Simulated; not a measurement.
## What strain does to CuCl (P6_3mc)

A 4-atom cell of CuCl started from a crystallographic database, relaxed with r2SCAN in a PAW code. It is hexagonal, P6_3mc (No. 186); a = 3.764 Å, c = 6.267 Å in the conventional setting, 19.22 Å³ an atom. Cu has 4 Cl at 2.30–2.33 Å; Cl has 4 Cu at 2.30–2.33 Å.

The axes x, y and z are those of this cell:
```
CELL_PARAMETERS angstrom
3.76368 0.00000 0.00000
-1.88184 3.25944 0.00000
0.00000 0.00000 6.26716
ATOMIC_POSITIONS crystal
Cu 0.33333 0.66667 0.00904
Cu 0.66667 0.33333 0.50904
Cl 0.33333 0.66667 0.37596
Cl 0.66667 0.33333 0.87596
```

Unstrained: PBE gives a direct gap of 0.635 eV at Γ. The r2SCAN gap is direct at Γ: 1.012 eV. With HSE06 the gap is 2.453 eV and direct, at Γ. Meshes: PBE 12×12×4, r2SCAN 12×12×4, HSE06 6×6×4. Strains are changes of length per length. After each strain the atoms were relaxed again with r2SCAN in this cell and within any symmetry left, so distortions that break it or need a larger cell weren't tested; points keep the names that they have in the unstrained zone. The values are computed, spin-unpolarised, and not measurements.

Changes of the least gap in eV (an overlap counts as a negative gap):

| strain | volume change (%) | space group | PBE | r2SCAN | HSE06 | energy rise, r2SCAN (meV/atom) |
| --- | --- | --- | --- | --- | --- | --- |
| epitaxial +3.73 % in the xy plane, free normal strain -3.79 % | +3.5 | P6_3mc | -0.073 | -0.084 | -0.051 | 11.3 |
| uniaxial +3.71 % along z | +3.7 | P6_3mc | -0.056 | -0.064 | -0.049 | 6.9 |
| uniaxial -3.03 % along x | -3.0 | Cmc2_1 | +0.070 | +0.076 | +0.048 | 3.7 |
| isotropic +3.0 % on every length | +9.3 | P6_3mc | -0.162 | -0.178 | -0.106 | 24.5 |

Epitaxial +3.73 % in the xy plane, free normal strain -3.79 %. HSE06: the gap goes from 2.453 to 2.402 eV (-0.051 eV). Stress change with r2SCAN, compression positive: xx -2.54, yy -2.54, zz +0.02 GPa.

Uniaxial +3.71 % along z, other directions held. HSE06: the gap goes from 2.453 to 2.404 eV (-0.049 eV); with r2SCAN the top three valence levels at Γ, grouped 2+1 from the top over 46 meV, become 2+1 over 11 meV. Stress change with r2SCAN, compression positive: xx -1.58, yy -1.58, zz -3.03 GPa.

Uniaxial -3.03 % along x, other directions held. HSE06: the gap goes from 2.453 to 2.501 eV (+0.048 eV); with r2SCAN the top three valence levels at Γ, grouped 2+1 from the top over 46 meV, become 1+1+1 over 26 meV. Stress change with r2SCAN, compression positive: xx +2.09, yy +1.60, zz +1.62 GPa.

Isotropic +3.0 % on every length. HSE06: the gap goes from 2.453 to 2.347 eV (-0.106 eV). Stress change with r2SCAN, compression positive: xx -3.86, yy -3.86, zz -4.30 GPa. For HSE06, dE_g/d ln V = -1.2 eV over this step.

The meshes of the hybrids are coarse, so their gaps aren't converged to the digits shown.

The splittings at Γ are without spin-orbit coupling, which regroups them where it is of like size.

Wall-clock times with 4 atoms in the input: PBE single point (5 runs), 4.2 to 9.3 s each; r2SCAN single point (5 runs), 8.4 to 19 s each; HSE06 single point (5 runs), 73 to 95 s each. They ran on 4 threads of Arm Neoverse V1. Launch command: `dft run input.yaml --threads 4 --pin off --max-ram 4608MiB --backend cpu --events-out ev --progress --plain --runs-dir out`. The times give a sense of scale, and aren't a controlled comparison. The hosts were shared with other jobs. The program was a development build.
